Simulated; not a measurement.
## NbIr single point

The input, for the program (plane waves, PAW):

```yaml
crystal:
  lattice:
    - [4.03204414, 0.0, 0.0]
    - [0.0, 4.03204414, 0.0]
    - [0.0, 0.0, 3.86783872]
  atoms:
    - { symbol: Ir, position: [0.0, 0.0, 0.0] }
    - { symbol: Nb, position: [0.0, 0.5, 0.5] }
    - { symbol: Nb, position: [0.5, 0.0, 0.5] }
    - { symbol: Ir, position: [0.5, 0.5, 0.0] }
kpoints:
  mp_grid: { grid: [6, 6, 6], shift: [0, 0, 0] }
  band_path:
    path:
      - [0.0, 0.0, 0.0]
      - [0.5, 0.5, 0.0]
      - [1.0, 0.0, 0.0]
      - [0.0, 0.0, 0.0]
      - [0.0, 0.0, 0.5]
      - [0.5, 0.5, 0.5]
      - [1.0, 0.0, 0.5]
      - [0.0, 0.0, 0.5]
      - [0.5, 0.5, 0.0]
      - [0.5, 0.5, 0.5]
      - [1.0, 0.0, 0.0]
    npoints: 6
magnetization:
  spin_polarized: true
scf:
  occupations: { method: fermi_dirac }
  lower_state_search: "off"
  max_iter: 200
hamiltonian:
  pseudopotentials: { kind: paw }
  xc: r2scan
  hubbard:
    projectors: all-electron-ortho-atomic
    sites:
      - { species: Ir, l: d, u_eff: 2.44 }
      - { species: Nb, l: d, u_eff: 0.93 }
basis:
  ecutwfc: 500
  fft_grid_basis: typed
output:
  forces: true
  stress: true
  eigenvalues: true
  bader: true
  populations: true
  elf: true
  write_potential: true
  volumetric_format: npy
  dos:
    e_range: [-12, 8]
    de: 0.05
    projected: { site_lists: { Ir: [Ir], Nb: [Nb] } }
checkpoint:
  read: saved_state
```

The run starts from an earlier solution of this cell. The state carries no moments; the state need not be the lowest.

Excerpt of what it printed:

```
Magnetization: 0.0000 μB (30.0000 up, 30.0000 down)
Absolute magnetization: 0.0000 μB (∫|ρ↑−ρ↓|, with the PAW one-centre terms)
Spin contamination: 0.0000 ħ² per cell (⟨S²⟩ above its minimum at these occupations)
Per-site moments (μB) at R_I (Å): [(-2.101e-8, 1.1524), (1.161e-7, 1.1524), (1.161e-7, 1.1524), (-2.101e-8, 1.1524)]
Free energy (F): -33021.0084 eV
Harris-Foulkes:  -33021.0084 eV  (|F-HF|=5.13e-9)
Internal energy: -33020.9169 eV  (E = F + TS)
E sigma→0 (E₀):  -33020.9627 eV
Entropy (-TS):   -0.0914 eV (-22.857 meV/atom)
Fermi energy:    21.5090 eV
--- Per-component energies (eV) ---
  E_band       = -384.6660
  E_kinetic    = 2039.7418
  E_local      = -3730.4853  (includes V_loc(G=0)·N_el)
  E_nonlocal   = 385.5131
  E_hartree    = 1350.6954
  E_xc         = -852.9762
  E_vxc        = -1144.7248  (∫ρ·V_xc dr)
  E_hubbard    = 5.9920  (on-site DFT+U / exact-exchange correction)
  E_vhub       = -11.5196  (the Hubbard potential's part of the band-sum identity)
  E_paw        = -24680.0069  (= ΣΔE_a)
  E_vpaw       = -696.2127  (= ΣTr[D̂ρ^β])
  E_aug_tail   =  0.0000  (compensation charges beyond the density's cutoff)
  E_vtau       = 71.6279  (kinetic-family band-sum trace: ∫τ·v_τ [+ j·A + Jᵃ·Aᵃ] dr)
  E_ewald      = -7538.3722
  E_core_change = -1.0186  (= ΣΔE_core)
  E_smearing   = -0.0914  (= −TS)
--- Stress (GPa, compression-positive) ---
        2.5400       0.0000       0.0000
        0.0000       2.5400       0.0000
        0.0000       0.0000       3.3763
  P = ⅓ Tr σ = 2.8188 GPa (28.188 kbar)
--- Bader charges: 4 sites ---
  site symbol  charge [e]  shift [e]    m [muB]
     0     Ir     -1.2799     0.0007     0.0000
     1     Nb      1.2799     0.0007     0.0000
     2     Nb      1.2799     0.0007     0.0000
     3     Ir     -1.2799     0.0007     0.0000
```

Origin: a database entry at a rescaled volume.

Time and hardware: the run behind this (4 atoms in its input) took 76 s of wall time on one thread (processor not recorded). The program was a development build.
